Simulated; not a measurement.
**Does relaxation matter for the field gradients of Li2SnH10O8?**

Start: a measured structure from the Crystallography Open Database (COD), taken as it stands.

Space group P2_1/c (No. 14); a = 6.1028, b = 10.4708, c = 6.0003 Å, β = 118.25°.

| site | Wyckoff | site symmetry | x | y | z |
| --- | --- | --- | --- | --- | --- |
| Li | 4e | 1 | 0.8284 | 0.5657 | 0.1561 |
| Sn | 2b | -1 | 0.5000 | 0.5000 | 0.5000 |
| H7 | 4e | 1 | 0.4344 | 0.6208 | 0.1278 |
| H11 | 4e | 1 | 0.3438 | 0.2947 | 0.2061 |
| H15 | 4e | 1 | 0.1965 | 0.6930 | 0.3659 |
| H19 | 4e | 1 | 0.8643 | 0.3771 | 0.3458 |
| H23 | 4e | 1 | 0.0175 | 0.3651 | 0.2071 |
| O27 | 4e | 1 | 0.5924 | 0.6135 | 0.2773 |
| O31 | 4e | 1 | 0.2930 | 0.3823 | 0.1944 |
| O35 | 4e | 1 | 0.1780 | 0.6041 | 0.3926 |
| O39 | 4e | 1 | 0.8497 | 0.3723 | 0.1795 |

One atom of each set is listed.

Computed with an electronic-structure code: DFT, PBE, plane waves and PAW, scalar-relativistic, 420 eV cutoff, Γ-centred 4×2×4 k-points, Fermi–Dirac smearing 0.02 eV.

The largest force at the start is 2.0 eV/Å. Relaxing the ions at fixed cell moves them by 0.104 Å at most (atom 8, H) and 0.060 Å rms.

```json
{"site": "Sn", "moved (Å)": "0.000", "first shell before": "6 O at 2.06–2.07 Å", "first shell after": "6 O at 2.09–2.11 Å", "V_zz before (10²¹ V/m²)": "4.29", "η before": "0.90"}
{"site": "H7", "moved (Å)": "0.104", "first shell before": "1 O at 0.96 Å", "first shell after": "1 O at 0.99 Å", "V_zz before (10²¹ V/m²)": "4.28", "η before": "0.07"}
{"site": "H11", "moved (Å)": "0.048", "first shell before": "1 O at 0.96 Å", "first shell after": "1 O at 0.99 Å", "V_zz before (10²¹ V/m²)": "4.28", "η before": "0.05"}
{"site": "H15", "moved (Å)": "0.038", "first shell before": "1 O at 0.96 Å", "first shell after": "1 O at 0.99 Å", "V_zz before (10²¹ V/m²)": "4.29", "η before": "0.05"}
{"site": "H19", "moved (Å)": "0.065", "first shell before": "1 O at 0.96 Å", "first shell after": "1 O at 1.01 Å", "V_zz before (10²¹ V/m²)": "3.95", "η before": "0.07"}
{"site": "H23", "moved (Å)": "0.094", "first shell before": "1 O at 0.96 Å", "first shell after": "1 O at 1.02 Å", "V_zz before (10²¹ V/m²)": "3.96", "η before": "0.08"}
{"site": "O27", "moved (Å)": "0.050", "first shell before": "1 H at 0.96 Å, 1 Li at 1.96 Å, 1 Sn at 2.06 Å; also 1 H at 1.93 Å", "first shell after": "1 H at 0.99 Å, 1 Li at 1.96 Å, 1 Sn at 2.09 Å; also 1 H at 1.86 Å", "V_zz before (10²¹ V/m²)": "-9.69", "η before": "0.90"}
{"site": "O31", "moved (Å)": "0.054", "first shell before": "1 H at 0.96 Å, 1 Li at 1.95 Å, 1 Sn at 2.07 Å; also 1 H at 1.73 Å", "first shell after": "1 H at 0.99 Å, 1 Li at 1.95 Å, 1 Sn at 2.11 Å; also 1 H at 1.61 Å", "V_zz before (10²¹ V/m²)": "10.60", "η before": "0.62"}
{"site": "O35", "moved (Å)": "0.065", "first shell before": "1 H at 0.96 Å, 1 Li at 1.97 Å, 1 Sn at 2.07 Å; also 1 H at 1.72 Å", "first shell after": "1 H at 0.99 Å, 1 Li at 1.97 Å, 1 Sn at 2.10 Å; also 1 H at 1.61 Å", "V_zz before (10²¹ V/m²)": "10.34", "η before": "0.76"}
{"site": "O39", "moved (Å)": "0.032", "first shell before": "2 H at 0.96 Å, 1 Li at 2.03 Å; also 2 H at 1.84–1.90 Å", "first shell after": "2 H at 1.01–1.02 Å, 1 Li at 2.05 Å; also 2 H at 1.75–1.84 Å", "V_zz before (10²¹ V/m²)": "-10.61", "η before": "0.82"}
```

Task: What are V_zz and η after the relaxation?

Result: 

```csv
site,V_zz after,η after,change of V_zz
Sn,-3.82,0.94,–
H7,3.30,0.08,-0.98
H11,3.29,0.05,-0.99
H15,3.40,0.05,-0.89
H19,2.43,0.08,-1.52
H23,2.37,0.08,-1.59
O27,-9.56,0.90,+0.13
O31,9.96,0.75,-0.64
O35,9.67,0.83,-0.67
O39,-9.92,0.97,+0.69
```

The largest change of V_zz along a kept axis is on H23, from 3.96 to 2.37. In per cent, |V_zz| changes by -40 to -21 on H, -6 to -1 on O (all sites that start above 0.5, bar those whose gradient vanishes or changes sign or whose main axis turns by over 40°). Where |V_zz| stays above 0.1 and the axes keep their order, η moves most on O39, from 0.82 to 0.97. On Sn the largest principal value lies along another axis in the second run, so the two V_zz can't be compared directly. The table leaves out 1 of the 11 sites, with |V_zz| up to 0.17; their tensors move by 0.03 at most along any direction. The statements above cover all sites. The bonds to hydrogen get longer (H–O from 0.96 to 0.99 Å), and the gradient at hydrogen falls steeply with it.

Without spin–orbit coupling (the program notes it for Sn) the gradients can shift by some per cent, and by up to a factor of two, as the program warns. With these PAW files V_zz is typically within 2 to 3 % of all-electron values, but misses above 10 % occur on Li. The lattice is static: at room temperature water may turn and average the couplings of its hydrogen.

Cost: of two timed runs behind this (inputs of 42 atoms), the shorter needed 40 s of wall time and the longer 2.9 min, on one thread of Intel Xeon 6975P-C (Granite Rapids). Launch command: `dft run input.yaml --threads 1 --pin off --max-ram 3072MiB --backend cpu --events-out ev --progress --plain --runs-dir out`. The hosts were shared with other jobs. The program was a development build.
